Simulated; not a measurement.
**BaAs₂Rh₂: what changed settings do**

The reference input for the program (plane-wave DFT with PAW):

```yaml
crystal:
  lattice:
    - [-2.0306114045, 2.0306114045, 6.530150366]
    - [2.0306114045, -2.0306114045, 6.530150366]
    - [2.0306114045, 2.0306114045, -6.530150366]
  atoms:
    - { symbol: Ba, position: [0.0, 0.0, 0.0] }
    - { symbol: As, position: [0.35475917, 0.35475917, 0.0] }
    - { symbol: As, position: [0.64524083, 0.64524083, 0.0] }
    - { symbol: Rh, position: [0.75, 0.25, 0.5] }
    - { symbol: Rh, position: [0.25, 0.75, 0.5] }
basis:
  ecutwfc: 420
kpoints:
  mp_grid: { grid: [6, 6, 6] }
hamiltonian:
  xc: pbe
scf:
  occupations: { method: gaussian, width: 0.1 }
output:
  forces: true
  stress: true
  eigenvalues: true
```

Command:

```bash
dft run input.yaml --threads 1 --pin off --max-ram 1331MiB --backend cpu --events-out ev --progress --plain --runs-dir out
```

The run converges in 8 SCF iterations on 30 irreducible k-points: pressure 1.46 GPa, largest force 0.390 eV/Å, no gap. The run took 19 s on 1 thread of Arm Neoverse N1, with other jobs on the host, peak memory 0.43 GiB.

Settings here are deliberately varied, not converged. Each trial's input is given as a difference from the reference's; energies are extrapolated to zero smearing where there is one, and pressure is positive in compression.

Trial 1:

```diff
 basis:
-  ecutwfc: 420
+  ecutwfc: "9 Ha"
 scf:
-  occupations: { method: gaussian, width: 0.1 }
+  occupations: { method: fermi_dirac, width: "300 K" }
```

The run converges in 8 SCF iterations on 30 irreducible k-points: energy 1.11 eV per atom above the reference, pressure 1.34 GPa (unreliable at so low a cutoff), largest force 0.210 eV/Å (unreliable too), no gap. It took 7.3 s. It warns that the cutoff lies under the recommended one, 420 eV for these potentials.

Trial 2:

```diff
 basis:
-  ecutwfc: 420
+  ecutwfc: 340
 hamiltonian:
-  xc: pbe
+  xc: revpbe
```

The run converges in 9 SCF iterations on 30 irreducible k-points: pressure 3.31 GPa, largest force 0.495 eV/Å, no gap. It took 13 s. It warns that the cutoff lies under the recommended one, 420 eV for these potentials. Forces of revPBE on these PAW sets can be off by 10 %.

Trial 3:

```diff
 kpoints:
-  mp_grid: { grid: [6, 6, 6] }
+  mp_grid: { grid: [2, 2, 2] }
 scf:
-  occupations: { method: gaussian, width: 0.1 }
+  occupations: { method: fermi_dirac, width: "300 K" }
+  max_iter: 40
+magnetization:
+  spin_polarized: true
+  initial_magnetization: 1.0
```

The run converges in 15 SCF iterations on 4 irreducible k-points: energy 56.4 meV per atom below the reference, pressure 0.73 GPa, largest force 0.838 eV/Å, no gap, cell moment 0.29 μB. It took 11 s.

Trial 4 (origin moved):

```diff
 crystal:
   atoms:
-    - { symbol: Ba, position: [0.0, 0.0, 0.0] }
-    - { symbol: As, position: [0.35475917, 0.35475917, 0.0] }
-    - { symbol: As, position: [0.64524083, 0.64524083, 0.0] }
-    - { symbol: Rh, position: [0.75, 0.25, 0.5] }
-    - { symbol: Rh, position: [0.25, 0.75, 0.5] }
+    - { symbol: Ba, position: [0.609, 0.394, 0.528] }
+    - { symbol: As, position: [0.96375917, 0.74875917, 0.528] }
+    - { symbol: As, position: [1.25424083, 1.03924083, 0.528] }
+    - { symbol: Rh, position: [1.359, 0.644, 1.028] }
+    - { symbol: Rh, position: [0.859, 1.144, 1.028] }
 basis:
+  ecutrho_ratio: 6
 kpoints:
-  mp_grid: { grid: [6, 6, 6] }
+  mp_grid: { kspacing: 0.64 }
 scf:
-  occupations: { method: gaussian, width: 0.1 }
+  occupations: { method: cold, width: "0.02 Ry" }
+  mixing: { beta: 0.35, ndim: 20, q_tf: 0.63 }
+  max_iter: 30
+  convergence: { dr2_threshold: "1e-6 eV" }
```

The run converges in 7 SCF iterations on 13 irreducible k-points: energy 1.70 meV per atom above the reference, pressure 1.54 GPa, largest force 0.291 eV/Å, no gap. It took 10 s. It warns that the SCF threshold is loose for the forces; that the SCF threshold is loose for the stress.